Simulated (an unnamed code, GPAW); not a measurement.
## A script for SrLi2SnS4 (GLLB-SC)

These are simulated results from GPAW 26.7.0, not measurements. The cell began as a measured structure and was relaxed with r2SCAN in plane waves (unnamed code). All runs are without spin polarisation.

Space group I-42m (No. 121), tetragonal; conventional cell a = 6.684 Å, c = 8.029 Å, 22.42 Å³ an atom. Li has 4 S at 2.48 Å; Sr has 8 S at 3.09–3.29 Å; Sn has 4 S at 2.39 Å; S has 1 Sn at 2.39 Å and 2 Li at 2.48 Å and 2 Sr at 3.09–3.29 Å.

GLLB-SC is a model potential. Its fundamental gap is the Kohn-Sham gap plus a derivative discontinuity, which the script evaluates at the band edges among the listed k points. Its total energy isn't variational and serves nothing here.

Input script:

```python
import json
from ase import Atoms
from gpaw import GPAW, PW, FermiDirac

atoms = Atoms(['Li', 'Li', 'Sr', 'Sn', 'S', 'S', 'S', 'S'],
              cell=[[-3.3421918, 3.3421918, 4.01436408], [3.3421918, -3.3421918, 4.01436408], [3.3421918, 3.3421918, -4.01436408]],
              scaled_positions=[[0.25, 0.75, 0.5], [0.75, 0.25, 0.5], [0.5, 0.5, 0.0], [0.0, 0.0, 0.0], [0.036820932, 0.036820932, 0.415232598], [0.963179068, 0.378411666, 0.0], [0.621588334, 0.621588334, 0.584767402], [0.378411666, 0.963179068, 0.0]],
              pbc=True)
calc = GPAW(mode=PW(400), xc='GLLBSC', kpts={'size': (4, 4, 4), 'gamma': True},
            occupations=FermiDirac(0.02), maxiter=100, legacy_gpaw=True, txt='gpaw.txt')
atoms.calc = calc
res = {'energy': atoms.get_potential_energy(force_consistent=True)}
res['electrons'] = calc.get_number_of_electrons()
res['k'] = calc.get_ibz_k_points().tolist()
res['levels'] = [calc.get_eigenvalues(kpt=i).tolist() for i in range(len(res['k']))]
points = [[0.0, 0.0, 0.0], [0.0, 0.0, 0.5], [0.25, 0.25, 0.25], [0.0, 0.5, 0.0], [0.5, 0.5, -0.5], [0.423288, 0.576712, -0.423288], [-0.423288, 0.423288, 0.423288], [-0.346577, 0.346577, 0.5], [0.5, 0.5, -0.346577]]
bands = calc.fixed_density(kpts=points, symmetry='off', nbands=round(res['electrons']) // 2 + 6, convergence={'bands': -2}, txt='bands.txt')
res['points'] = [bands.get_eigenvalues(kpt=i).tolist() for i in range(len(points))]
homo, lumo = bands.get_homo_lumo()
potential = calc.hamiltonian.xc.response.calculate_discontinuity_potential(homo, lumo)
res['discontinuity'] = bands.hamiltonian.xc.response.calculate_discontinuity(potential)
json.dump(res, open('results.json', 'w'))
print('free energy (eV):', round(res['energy'], 5))
```

Command: `python run.py`.

The log gpaw.txt, trimmed of paths, versions and times, then the last line on the terminal. An iter line gives the energy in eV and the logarithms of the changes of orbitals (plane waves alone) and density (c: converged):

```
___ ___ ___ _ _ _
 |   |   |_  | | | |

 | | | | | . | | | |

 |__ |  _|___|_____|  26.7.0
 |___|_|

Input parameters:
  kpts: {gamma: True,
         size: (4, 4, 4)}
  maxiter: 100
  mode: {ecut: 400.0,
         name: pw}
  occupations: {fixmagmom: False,
                name: fermi-dirac,
                width: 0.02}
  xc: GLLBSC

System changes: positions, numbers, cell, pbc, initial_charges, initial_magmoms

Initialize ...

species:
  Li:
    name:    Lithium
    Z:       3.0
    valence: 1
    core:    2
    charge:  0.0  # [|e|]
    compensation charges:
      type: gauss
      rc: 0.33  # [Å]
      lmax: 2
    cutoffs:
      filter: 1.91  # [Å]
      core: 2.55  # [Å]
    projectors
    | kind |    occ | energy [eV] | rcut [Å] |

    |------|--------|-------------|----------|

    |   2s |  1.000 |      -4.279 |    1.058 |

    |   2p |  0.000 |      -2.495 |    1.058 |

    |    s |        |      22.932 |    1.058 |

    Using partial waves for Li as LCAO basis

  Sr:
    name:    Strontium
    Z:       38.0
    valence: 10
    core:    28
    charge:  0.0  # [|e|]
    compensation charges:
      type: gauss
      rc: 0.40  # [Å]
      lmax: 2
    cutoffs:
      filter: 2.39  # [Å]
      core: 1.82  # [Å]
    projectors
    | kind |    occ | energy [eV] | rcut [Å] |

    |------|--------|-------------|----------|

    |   4s |  2.000 |     -40.757 |    1.291 |

    |   5s |  2.000 |      -5.012 |    1.291 |

    |   4p |  6.000 |     -22.709 |    1.291 |

    |    p |        |       4.502 |    1.291 |

    |    d |        |       0.000 |    1.254 |

    Using partial waves for Sr as LCAO basis

  Sn:
    name:    Tin
    Z:       50.0
    valence: 14
    core:    36
    charge:  0.0  # [|e|]
    compensation charges:
      type: gauss
      rc: 0.38  # [Å]
      lmax: 2
    cutoffs:
      filter: 2.23  # [Å]
      core: 2.35  # [Å]
    projectors
    | kind |    occ | energy [eV] | rcut [Å] |

    |------|--------|-------------|----------|

    |   5s |  2.000 |     -11.581 |    1.201 |

    |   5p |  2.000 |      -5.035 |    1.270 |

    |   4d | 10.000 |     -27.256 |    1.185 |

    |    s |        |      15.630 |    1.201 |

    |    p |        |      22.176 |    1.270 |

    |    d |        |      -0.045 |    1.185 |

    Using partial waves for Sn as LCAO basis

  S:
    name:    Sulfur
    Z:       16.0
    valence: 6
    core:    10
    charge:  0.0  # [|e|]
    compensation charges:
      type: gauss
      rc: 0.24  # [Å]
      lmax: 2
    cutoffs:
      filter: 1.77  # [Å]
      core: 1.66  # [Å]
    projectors
    | kind |    occ | energy [eV] | rcut [Å] |

    |------|--------|-------------|----------|

    |   3s |  2.000 |     -20.260 |    0.974 |

    |   3p |  4.000 |     -10.120 |    0.979 |

    |    s |        |       6.952 |    0.974 |

    |    p |        |      17.091 |    0.979 |

    |    d |        |       0.000 |    0.900 |

    Using partial waves for S as LCAO basis

Reference energy: -298140.003592  # eV

Spin-paired calculation

Convergence criteria:
 Maximum [total energy] change in last 3 cyles: 0.0005 eV / valence electron
 Maximum integral of absolute [dens]ity change: 0.0001 electrons / valence electron
[... 8 lines left out ...]
  ( 0  1  0)  ( 0  1  0)  ( 1  0  0)  ( 1  0  0)  (-1 -1 -1)  (-1 -1 -1)
  ( 0  0  1)  (-1 -1 -1)  ( 0  0  1)  (-1 -1 -1)  ( 1  0  0)  ( 0  1  0)

  (-1 -1 -1)  (-1 -1 -1)
  ( 0  0  1)  ( 0  0  1)
  ( 1  0  0)  ( 0  1  0)

64 k-points: 4 x 4 x 4 Monkhorst-Pack grid + [1/8,1/8,1/8]
13 k-points in the irreducible part of the Brillouin zone
       k-points in crystal coordinates                weights
   0:     0.00000000    0.00000000    0.00000000          1/64
   1:     0.25000000   -0.25000000    0.00000000          4/64
   2:     0.25000000   -0.25000000    0.25000000          4/64
   3:     0.25000000    0.00000000    0.00000000          8/64
   4:     0.25000000    0.25000000   -0.25000000          2/64
   5:     0.25000000    0.25000000    0.25000000          2/64
   6:     0.50000000    0.00000000    0.25000000          8/64
   7:     0.50000000    0.00000000    0.50000000          4/64
   8:     0.50000000    0.25000000    0.25000000         16/64
   9:     0.50000000    0.25000000    0.50000000          8/64
          ...
  12:     0.50000000    0.50000000    0.50000000          1/64

Wave functions: Plane wave expansion
  Cutoff energy: 400.000 eV
  Number of coefficients (min, max): 3237, 3280
  Pulay-stress correction: 0.000000 eV/Ang^3 (de/decut=0.000000)
  Using FFTW library
  ScaLapack parameters: grid=1x1, blocksize=None
  Wavefunction extrapolation:
    Improved wavefunction reuse through dual PAW basis

Occupation numbers: Fermi-Dirac:
  width: 0.0200  # eV

Eigensolver
   Davidson(niter=2)

Densities:
  Coarse grid: 30*30*30 grid
  Fine grid: 60*60*60 grid
  Total Charge: 0.000000

Density mixing:
  Method: separate
  Backend: msr1
  Linear mixing parameter: 0.05
  old densities: 10
  Width of damping distribution: 1.1
  Damping of long wavelength oscillations: 20

Hamiltonian:
  XC and Coulomb potentials evaluated on a 60*60*60 grid
  Using the GLLBSC Exchange-Correlation functional
  External potential:
    NoExternalPotential

XC parameters: GLLBSC functional being used consists of
  -----------------------------------------------------------------------
  | Weight | Module     | Description                                   |

  -----------------------------------------------------------------------
  |  1.000 | SCREENING  | GGA_X_PBE_SOL with 2 nearest neighbor stencil |

  |  1.000 | RESPONSE   | eps=0.0500 eV                                 |

  |  1.000 | XC         | GGA_C_PBE_SOL with 2 nearest neighbor stencil |

  -----------------------------------------------------------------------

Total number of cores used: 1

Number of atoms: 8
Number of atomic orbitals: 38
Number of bands in calculation: 34
Number of valence electrons: 50
Bands to converge: occupied

... initialized

Initializing position-dependent things.

Density initialized from atomic densities
Creating initial wave functions:
  34 bands from LCAO basis set
Positions:
   0 Li     3.342192    0.000000    2.007182    ( 0.0000,  0.0000,  0.0000)
   1 Li     0.000000    3.342192    2.007182    ( 0.0000,  0.0000,  0.0000)
   2 Sr     0.000000    0.000000    4.014364    ( 0.0000,  0.0000,  0.0000)
   3 Sn     0.000000    0.000000    0.000000    ( 0.0000,  0.0000,  0.0000)
   4 S      1.387787    1.387787   -1.371270    ( 0.0000,  0.0000,  0.0000)
   5 S     -1.954405    1.954405    5.385634    ( 0.0000,  0.0000,  0.0000)
   6 S      1.954405    1.954405    2.643095    ( 0.0000,  0.0000,  0.0000)
   7 S      1.954405   -1.954405    5.385634    ( 0.0000,  0.0000,  0.0000)

Unit cell:
           periodic     x           y           z      points  spacing
  1. axis:    yes   -3.342192    3.342192    4.014364    30     0.1712
  2. axis:    yes    3.342192   -3.342192    4.014364    30     0.1712
  3. axis:    yes    3.342192    3.342192   -4.014364    30     0.1576

  Lengths:   6.201259   6.201259   6.201259
  Angles:  114.775109 114.775109  99.316305

Effective grid spacing dv^(1/3) = 0.1880

iter:   1   -41.162175
iter:   2   -42.273370   -1.13  -0.98
iter:   3   -41.144163   -0.80  -0.97
iter:   4   -38.908179   -1.62  -0.93
iter:   5   -38.083276   -1.47  -1.15
iter:   6   -37.576386   -2.61  -1.76
iter:   7   -37.577820   -3.93  -1.84
iter:   8   -37.541534   -3.12  -1.90
iter:   9   -37.541422   -4.27  -3.26
iter:  10   -37.536616c  -5.26  -3.27
iter:  11   -37.537093c  -5.85  -3.58
iter:  12   -37.536110c  -6.73  -4.01c
iter:  13   -37.536030c  -7.61c -4.62c

Converged after 13 iterations.

Energy contributions relative to reference atoms: (reference = -298140.003592)

Kinetic:        +96.090526
Potential:      -87.124947
External:        +0.000000
XC:             -46.433810
Entropy (-ST):   -0.000000
Local:           -0.067799
SIC:             +0.000000
--------------------------
Free energy:    -37.536030
Extrapolated:   -37.536030

GLLBSC response reference energy: 1.87414 eV (from HOMO)

Showing only first 2 kpts
 Kpt  Band  Eigenvalues  Occupancy
  0    23      1.59632    2.00000
  0    24      1.59633    2.00000
  0    25      5.05379    0.00000
  0    26      6.65757    0.00000

  1    23      1.35188    2.00000
  1    24      1.43539    2.00000
  1    25      5.26825    0.00000
  1    26      6.61791    0.00000

Fermi level: 3.19671

Gap: 3.167 eV
Transition (v -> c):
  (s=0, k=12, n=24, [0.50, 0.50, 0.50]) -> (s=0, k=12, n=25, [0.50, 0.50, 0.50])
No difference between direct/indirect transitions

free energy (eV): -37.53603
```

The gap in the log is over the mesh alone; results.json adds the listed points. GLLB-SC gives a gap of 4.47 eV (3.167 eV Kohn-Sham over the listed points plus 1.305 eV discontinuity). On the same cell, plane-wave PBE (unnamed code, 6×6×6 k points and the special points) gives a gap of 2.56 eV and r2SCAN a gap of 2.98 eV; on shared hosts these took about 26 and 46 core-seconds on the 8-atom cell. Spin-orbit coupling, left out in all these runs, can cut or reorder the gap by tenths of an eV, up to about 1 eV with Pb or Bi.

The runs are scalar-relativistic, without spin-orbit coupling.
